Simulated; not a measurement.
Wanted: the native input for a run.

```
Task                : relaxation of cell and atoms
Functional          : PBEsol
Potentials or basis : built-in PAW
Cutoff              : 420 eV (not typed: the program's choice for these potentials)
k mesh              : 6 × 6 × 3
Occupations         : fermi-dirac, width 0.05 eV
Spin                : collinear spin, ferromagnetic start
Starting moments    : [0.0, 4.0, 4.0, 0.0, 0.0] μB
```

Crystal: SrMn2P2.

```
Sr Mn P
1.0
     3.85173    0.00000    0.00000
    -1.92586    3.33569    0.00000
     0.00000    0.00000    7.12575
Sr Mn P
1 2 2
Cartesian
  0.0000 0.0000 0.0000
  0.0000 2.2238 4.3626
  1.9259 1.1119 2.7632
  0.0000 2.2238 2.0954
  1.9259 1.1119 5.0304
```

The cell is a database's computed one.

These files were run (other wordings do the same):

input.yaml

```yaml
crystal:
  lattice:
    - [3.8517263772, 0.0, 0.0]
    - [-1.9258631886, 3.3356928911, 0.0]
    - [0.0, 0.0, 7.125747]
  atoms:
    - { symbol: Sr, position: [0.0, 0.0, 0.0] }
    - { symbol: Mn, position: [0.3333333333, 0.6666666667, 0.612226], spin: 4.0 }
    - { symbol: Mn, position: [0.6666666667, 0.3333333333, 0.387774], spin: 4.0 }
    - { symbol: P, position: [0.3333333333, 0.6666666667, 0.294059] }
    - { symbol: P, position: [0.6666666667, 0.3333333333, 0.705941] }
hamiltonian:
  xc: pbesol
  pseudopotentials: { kind: paw }
magnetization:
  spin_polarized: true
kpoints:
  mp_grid: { grid: [6, 6, 3] }
scf:
  occupations: { method: fermi_dirac, width: 0.05 }
output:
  forces: true
  stress: true
  eigenvalues: true
relax:
  f_tol: 0.01
  max_steps: 40
  cell: { stress_tol: 0.05 }
```

Potentials or basis: built-in PAW.

The run is started by

```bash
$ dft run input.yaml --threads 2 --pin off --max-ram 5632MiB --backend cpu --events-out ev --progress --plain --runs-dir out
```

It gave:

| Property | Result |
| --- | --- |
| Relaxed volume | 17.36 Å³/atom |
| Relaxed cell | a = 3.772 Å, b = 3.772 Å, c = 7.046 Å, α = 90.00°, β = 90.00°, γ = 120.00° |
| Space group after relaxing (to 0.05 Å) | P-3m1 (No. 164) |
| Energy gained by relaxing | 16.9 meV/atom |
| Ionic steps | 6 |
| Pressure after relaxing | 0.0 GPa |
| Largest force after relaxing | 0.005 eV/Å |
| Band gap on the k mesh | none (metal or under the smearing width) |
| Net moment | 3.54 μB per cell |
| Absolute moment | 4.05 μB per cell |
| Site moments | Sr -0.01; Mn +1.70; P -0.07 μB |

Caveat: the plane-wave basis is chosen anew once the cell has moved, so the energies of steps on either side of that aren't comparable; only a ferromagnetic start was run, and an antiferromagnetic order may lie lower in energy; the PAW data sets come from PBE, with cores solved anew for the run's functional, which leaves a small shift of forces and pressure.

Run time: 29 s on 2 threads of Arm Neoverse V2 (shared host), peak memory 0.44 GiB.
